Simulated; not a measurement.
A 5-atom cell of KNbO3 started from a crystallographic database, relaxed with r2SCAN. It is orthorhombic, Amm2 (No. 38); a = 3.966 Å, b = 5.715 Å, c = 5.742 Å in the conventional setting, 13.01 Å³ an atom. Around K lie 12 O at 2.74–3.00 Å; around Nb lie 6 O at 1.87–2.19 Å; around O lie 2 Nb at 1.99 Å and 4 K at 2.74–3.00 Å; around O lie 2 Nb at 1.87–2.19 Å and 4 K at 2.79–2.89 Å.

```
K Nb O
1.0
     3.96572    0.00000    0.00000
     0.00000    2.85772    2.87088
     0.00000   -2.85772    2.87088
K Nb O
1 1 3
Direct
  0.50000 0.51184 0.51184
  0.00000 0.99730 0.99730
  0.50000 0.03439 0.03439
  0.00000 0.53582 0.02864
  0.00000 0.02864 0.53582
```

4 runs of a PAW code on this cell differ in the functional (and in the settings that go with it). Levels are in eV from each run's valence top; v1 is the last filled band, c1 the first empty one.

Run A, mean stress -2.0 GPa (compression positive):
```tsv
point	v2	v1	c1	c2
Γ	-1.07	-0.94	3.42	3.84
Y	-1.39	-0.20	5.86	6.00
Z	-1.61	-1.29	3.99	5.78
A₀	-0.03	0.00	6.89	6.99
```

Run B, mean stress -0.6 GPa (compression positive):
```tsv
point	v2	v1	c1	c2
Γ	-1.05	-0.91	3.65	4.07
Y	-1.36	-0.20	6.07	6.20
Z	-1.59	-1.26	4.22	5.99
A₀	-0.03	0.00	7.06	7.16
```

Run C, mean stress 0.0 GPa (compression positive):
```tsv
point	v2	v1	c1	c2
Γ	-1.03	-0.90	2.50	2.91
Y	-1.28	-0.20	4.73	4.86
Z	-1.55	-1.23	3.04	4.66
A₀	-0.03	0.00	5.65	5.74
```

Run D, mean stress +4.1 GPa (compression positive):
```tsv
point	v2	v1	c1	c2
Γ	-1.00	-0.86	2.12	2.53
Y	-1.25	-0.19	4.35	4.47
Z	-1.52	-1.18	2.67	4.29
A₀	-0.03	0.00	5.24	5.35
```

Task: Match the runs to PBE, r2SCAN, HSE06, DDH-PBE0.

Result: A is HSE06, B is DDH-PBE0, C is r2SCAN, D is PBE. In order of the gap: PBE 2.12, r2SCAN 2.50, HSE06 3.42, DDH-PBE0 3.65 eV. The stress vanishes for r2SCAN, which relaxed the cell.

Calculated for a static, non-magnetic cell.

The runs are scalar-relativistic, without spin-orbit coupling.

The program warns that its thresholds are loose for a hybrid's stress.

The meshes of the hybrids are coarse, so their gaps aren't converged to the digits shown.
